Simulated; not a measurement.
# Ga2AsP: a faulty run and its cure

Someone meant to compute Ga2AsP with r2SCAN, plane waves and PAW and wrote this input.

```yaml
crystal:
  lattice:
    - [1.965109438, 1.134556463, 6.4172648725]
    - [-1.965109438, 1.134556463, 6.4172648725]
    - [0.0, -2.2691129261, 6.4172648725]
  atoms:
    - { symbol: Ga, position: [0.9975557, 0.9975557, 0.9975557] }
    - { symbol: Ga, position: [0.50249104, 0.50249104, 0.50249104] }
    - { symbol: P, position: [0.62501978, 0.62501978, 0.62501978] }
    - { symbol: As, position: [0.12493347, 0.12493347, 0.12493347] }
basis:
  ecutwfc: 110
kpoints:
  mp_grid: { grid: [12, 12, 12] }
hamiltonian:
  xc: r2scan
scf:
  occupations: { method: gaussian, width: 0.02 }
  max_iter: 53
output:
  forces: true
  stress: true
  eigenvalues: true
```

Command:

```bash
dft run input.yaml --threads 1 --pin off --max-ram 2560MiB --backend cpu --events-out ev --progress --plain --runs-dir out
```

From the log (HF is the Harris–Foulkes energy, dr2 the density residual in eV):

```text
Basis set: ecut = 110 eV, 221 PW (Γ), FFT grids on a1−a3, a2−a3, a3, exchange–correlation on 60×60×96 points (64 copies of the dense FFT grid, shifted against one another)
Bands: 28, of which v1, the nominal top of the filled ones, is band 23 counted from 1 (22 counted from 0)
Symmetry: 6 space group operations
Space group: R3m (ITA 160), of the structure as read, at distance tolerance 4.4e-5 Å
k-points: 189 of 1728 (time reversal used)
PAW frozen core: Ga, regenerated for the run's functional (the file was generated under x = pbe(κ = 0.804, μ = 0.2195), c = pbe(β = 0.0667))
PAW frozen core: P, regenerated for the run's functional (the file was generated under x = pbe(κ = 0.804, μ = 0.2195), c = pbe(β = 0.0667))
PAW frozen core: As, regenerated for the run's functional (the file was generated under x = pbe(κ = 0.804, μ = 0.2195), c = pbe(β = 0.0667))
Initial density: superposition of atomic densities, corrected by the library's trained network
SCF iter   1: HF=-12992.948227 eV  Δρ=5.15e-1  dr2=1.13e2  dr2_τ=1.47e0
SCF iter   2: HF=-12881.496575 eV  Δρ=1.97e-1  dr2=1.42e1  dr2_τ=2.56e-1
SCF iter   3: HF=-12863.827737 eV  Δρ=4.06e-2  dr2=7.51e-1  dr2_τ=1.80e-2
automatic band count: iteration 3 solves 27 bands in place of 28: the levels show a gap, and the empty bands left out lie too high to hold charge; the band table lists the bands solved (type scf.n_extra_bands for more)
SCF iter   4: HF=-12863.504871 eV  Δρ=7.52e-3  dr2=3.57e-2  dr2_τ=2.63e-3
   ...
SCF iter   8: HF=-12863.489598 eV  Δρ=9.77e-5  dr2=3.84e-6  dr2_τ=1.08e-7
SCF iter   9: HF=-12863.489596 eV  Δρ=2.93e-5  dr2=4.33e-7  dr2_τ=5.87e-9
SCF iter  10: F=-12863.489596 eV  HF=-12863.489596 eV  Δρ=2.81e-6  dr2=6.71e-9  dr2_τ=1.85e-10
SCF 1 converged in 10 iterations: F = -12863.489596 eV  dr2 = 6.71e-9
SCF converged after 10 iterations
Free energy (F): -12863.489596 eV
E sigma→0 (E₀):  -12863.489587 eV
Entropy (-TS):   -0.000018 eV (-0.004 meV/atom)
Fermi energy:    5.895209 eV
--- Forces (eV/Å), atoms counted from 1 ---
  atom   1  Ga     0.00000000     0.00000000    -7.09867307
  atom   2  Ga     0.00000000    -0.00000000     7.91443551
  atom   3  P      0.00000000    -0.00000000     0.09962383
  atom   4  As     0.00000000     0.00000000    -0.91507371
--- Stress (GPa, compression-positive) ---
      -18.974635       0.000000       0.000000
        0.000000     -18.974635      -0.000000
        0.000000      -0.000000     -11.311573
  P = ⅓ Tr σ = -16.4203 GPa (-164.203 kbar)
```

**Question.** The run finished without an error. What is wrong all the same?

**Answer.** The fault is a cutoff far under the potentials' need. The plane waves can't represent the pseudo-wavefunctions. The cure is the recommended cutoff.

Fix (which also takes the iteration limit of the reference run):

```diff
 basis:
-  ecutwfc: 110
+  ecutwfc: 500
 scf:
-  max_iter: 53
```

With the mended input the run converges and gives a pressure of 0.02 GPa, a largest force of 0.017 eV/Å, a gap on the mesh of 1.46 eV. The faulty run's energy lay 85.68 eV per atom higher.

Time of the mended run: 2.2 min on 1 thread of AMD EPYC 7R43 64-Core Processor (Zen 3), on a shared host, peak memory 0.89 GiB.